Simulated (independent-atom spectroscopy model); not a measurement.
## Neutron scattering length density of K₄V₂O₇

Material: K₄V₂O₇, density 2.718 g/cm³ (from a DFT-relaxed cell). Computed from tabulated neutron scattering lengths and cross sections; absorption goes as the wavelength, and magnetic scattering is left out.

Input settings:

```yaml
task: "neutron"
elements: ["K", "V", "O"]
counts: [4, 2, 7]
density: 2.718   # g/cm^3
wavelength: 2.5   # A
hydrogen: "none present"
```

Wavelength 2.5 Å.

```
Scattering length density                                : 2.41 × 10⁻⁶ Å⁻²
Critical q                                               : 0.0110 Å⁻¹
Absorption coefficient                                   : 0.114 cm⁻¹
Incoherent coefficient                                   : 0.0497 cm⁻¹
N × coherent cross section (no crystal structure)        : 0.161 cm⁻¹
1/e length, absorption and incoherent                    : 61.1 mm
X-ray scattering length density at Cu Kα (rₑNΣf₁, Henke) : 22.4 × 10⁻⁶ Å⁻²
```
